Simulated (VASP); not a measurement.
# MoPt: single point with RPBE

The system is MoPt.

```
Mo Pt
1.0
     4.47660    0.00000    0.00000
     0.00000    2.73370    0.00000
     0.00000    0.00000    4.95840
Mo Pt
2 2
Direct
  0.25000 0.00000 0.16180
  0.75000 0.00000 0.83820
  0.25000 0.50000 0.66270
  0.75000 0.50000 0.33730
```

The cell comes from a database or a generator and needn't be the stable form of this composition.

```json
{"Program": "VASP 6.6.1", "Task": "single point", "Functional": "RPBE", "Potentials or basis": "VASP PAW PBE potentials, release 64 (Mo_sv, Pt)", "Cutoff": "520 eV", "k mesh": "4 × 7 × 4", "Occupations": "methfessel-paxton, width 0.1 eV", "Spin": "no spin polarisation"}
```

- Pressure: 7.7 GPa
- Largest force: 0.089 eV/Å
- Band gap on the k mesh: none (metal or under the smearing width)

Forces in eV/Å, atoms in the order of the input:
```
Mo   0.000  0.000 -0.089
Mo   0.000  0.000  0.089
Pt   0.000  0.000  0.057
Pt   0.000  0.000 -0.057
```

Stress tensor (GPa, compression positive):
```
7.07 0.00 0.00
0.00 9.43 0.00
0.00 0.00 6.64
```

Levels at points of the mesh, in eV from the Fermi level:
| k point | band 20 | band 21 | band 22 | band 23 | band 24 | band 25 | band 26 | band 27 | band 28 | band 29 |
| --- | --- | --- | --- | --- | --- | --- | --- | --- | --- | --- |
| (0.00, 0.00, 0.00) | -2.33 | -2.22 | -1.77 | -1.76 | -1.41 | 0.34 | 1.57 | 1.74 | 1.97 | 2.54 |
| (0.50, 0.00, 0.00) | -2.54 | -2.14 | -2.14 | -0.23 | -0.23 | 0.47 | 0.47 | 1.52 | 1.52 | 2.48 |
| (0.00, 0.00, 0.50) | -2.54 | -2.53 | -2.21 | -1.95 | -1.94 | -1.50 | 0.39 | 1.04 | 1.40 | 1.75 |
| (0.50, 0.00, 0.50) | -2.93 | -2.29 | -2.29 | -2.12 | -2.12 | 0.44 | 0.44 | 0.88 | 0.88 | 2.24 |

Wall time 43 s on 1 thread of Intel(R) Xeon(R) Platinum 8488C (Sapphire Rapids), with other jobs on the host, peak memory 0.21 GiB.

Caveat: the PAW data sets were made with another functional, which shifts forces and pressure a little. Spin-orbit coupling is left out, which matters for the levels of Pt.
